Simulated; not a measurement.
Input and command of a calculation (plane waves; scalar-relativistic PAW potentials unless the input names others):

```yaml
crystal:
  lattice:
    - [4.5648707048, 0.0, 0.0]
    - [-2.2824353524, 3.9532939954, 0.0]
    - [0.0, 0.0, 6.8719547335]
  atoms:
    - { symbol: Sc, position: [0.0, 0.0, 0.0] }
    - { symbol: Sc, position: [0.0, 0.0, 0.5] }
    - { symbol: Sc, position: [0.3333333333, 0.6666666667, 0.75] }
    - { symbol: Sc, position: [0.6666666667, 0.3333333333, 0.25] }
    - { symbol: Al, position: [0.3333333333, 0.6666666667, 0.25] }
    - { symbol: Al, position: [0.6666666667, 0.3333333333, 0.75] }
basis:
  ecutwfc: 420
kpoints:
  mp_grid: { grid: [12, 12, 10] }
hamiltonian:
  xc: pbesol
  hubbard: { sites: [{ species: Sc, l: f, u_eff: 4.0 }] }
scf:
  occupations: { method: gaussian, width: 0.15 }
  max_iter: 50
output:
  forces: true
  eigenvalues: true
  stress: true
```

```bash
dft run input.yaml --threads 1 --pin off --max-ram 2560MiB --backend cpu --events-out ev --progress --plain --runs-dir out
```

Task: What will the program do with this input?

Result: The program refuses it, because of a U on a shell that isn't there (hamiltonian.hubbard: not typed → {"sites": [{"species": "Sc", "l": "f", "u_eff": 4.0}]}). Without that key it is accepted.

Abridged log:
```
Error: inconsistent input (hamiltonian.hubbard.sites[].l, hamiltonian.hubbard.sites[].shell): the file of Sc doesn't list 4f, and it can't be added: PBE doesn't bind the shell 4f of the free atom, whose level lies at +1.03 eV. Type an atom or ion with it (hamiltonian.pseudopotentials.projection_atoms), take another file or name another shell
```